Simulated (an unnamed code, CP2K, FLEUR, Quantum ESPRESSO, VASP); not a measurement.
# BaTiO3: programs and potentials compared

```xyz
5
Lattice="3.9998 0.0000 0.0000 0.0000 3.9998 0.0000 0.0000 0.0000 4.0180" Properties=species:S:1:pos:R:3 pbc="T T T"
Ba    0.0000    0.0000    0.0000
Ti    1.9999    1.9999    1.9688
O     0.0000    1.9999    2.0773
O     1.9999    0.0000    2.0773
O     1.9999    1.9999    0.0763
```

Alike in all runs: task band structure; functional LDA; k mesh 7 × 7 × 7; occupations fermi-dirac, width 0.05 eV; no spin polarisation; no spin-orbit coupling. LDA stands for any of its common fits. Pressure is positive in compression and, in plane waves, holds the error of the finite cutoff. Gaps are the smaller of the mesh's and the band path's.

```csv
program and potentials,plane-wave cutoff (eV),notes,band gap (eV),pressure (GPa),largest force (eV/Å)
"VASP, LDA PAW files Ba_sv, O, Ti_sv, 520 eV",520,-,1.68,-6.49,0.364
"unnamed code, all-electron LAPW, scalar-relativistic",-,-,1.75,-8.50,0.415
"FLEUR, all-electron, FLAPW",-,-,1.74,-,-
"CP2K, GTH_POTENTIALS Ba GTH-PADE-q10, Ti GTH-PADE-q12, O GTH-PADE-q6; TZVP-MOLOPT-PBE-GTH basis",-,atomic basis,1.70,-7.37,0.372
"Quantum ESPRESSO, GBRV 1.5 LDA",612,-,1.74,-7.34,0.393
```

Force on atom 5 (O), eV/Å:

```csv
program and potentials,x,y,z
"VASP, LDA PAW files Ba_sv, O, Ti_sv, 520 eV",0.000,0.000,0.364
"unnamed code, all-electron LAPW, scalar-relativistic",0.000,0.000,0.415
"CP2K, GTH_POTENTIALS Ba GTH-PADE-q10, Ti GTH-PADE-q12, O GTH-PADE-q6; TZVP-MOLOPT-PBE-GTH basis",0.000,0.000,0.372
"Quantum ESPRESSO, GBRV 1.5 LDA",0.000,0.000,0.393
```

The band gap spans 1.68 (VASP, LDA PAW files Ba_sv, O, Ti_sv, 520 eV) to 1.75 eV (unnamed code, all-electron LAPW, scalar-relativistic), with all-electron results at 1.74 to 1.75. The pressure spans -8.50 (unnamed code, all-electron LAPW, scalar-relativistic) to -6.49 GPa (VASP, LDA PAW files Ba_sv, O, Ti_sv, 520 eV), with all-electron results at -8.50. The paths' points differ, which is worth about 0.01 eV. Rows in atomic bases carry the error of their basis and grid, which can be large.

Differences between rows come from potentials, basis sets and numerical settings, since the functional is the same but for its coding. Runs on potential files found faulty are left out.

The gap hardly depends on the program, whereas the pressure and the force on the apical oxygen vary more in relative terms. The band edges are mainly O 2p and empty Ti 3d states, which all these potentials describe alike. The agreement doesn't make the gap realistic: it lies well below the measured one, as expected of LDA Kohn-Sham eigenvalues, which lack the derivative discontinuity.

Every computed pressure is negative, so the cell is stretched relative to its LDA equilibrium, in line with the functional's usual overbinding. The force pushes the apical oxygen towards the nearer Ti, shortening a bond that is already the shorter of the two along the polar axis. This suggests that LDA favours a stronger polar distortion at this fixed volume, where weaker short-range repulsion lets O 2p–Ti 3d hybridisation drive the off-centring. It doesn't follow that the distortion would grow on full relaxation, since contraction of the cell would work against it.

How long it took:

|  | VASP | unnamed code | FLEUR | CP2K | Quantum ESPRESSO |
| --- | --- | --- | --- | --- | --- |
| wall time | - | 16 s | - | - | - |
| run on | 1 core | 4 threads | 1 thread | 2 cores (one MPI rank each) | 2 cores (one MPI rank each) |
| processor | Intel Xeon Platinum 8488C (Sapphire Rapids) | Intel Xeon 6975P-C (Granite Rapids) | Arm Neoverse V1 | Arm Neoverse V1 | Intel Xeon 6975P-C (Granite Rapids) |
| launch command | `mpirun -np 1 vasp_std > vasp.out` | `dft run input.yaml --threads 4 --pin off --max-ram 12288MiB --backend cpu --events-out ev --progress --plain --runs-dir out` | `inpgen -f crystal.txt -profile fastHighL; fleur_MPI; fleur_MPI (bands)` | `OMP_NUM_THREADS=1 mpirun -n 2 cp2k.psmp -i batio3_bands.inp -o batio3_bands.out` | `OMP_NUM_THREADS=1 mpirun -n 2 pw.x -nk 2 -in pw.in > pw.out; OMP_NUM_THREADS=1 mpirun -n 2 pw.x -nk 2 -in bands.in > bands.out` |

Each run was timed once on a host shared with other jobs, which can slow it. A time includes anything else that the run computed. The unnamed code was a development build. The version of Quantum ESPRESSO was 7.5.
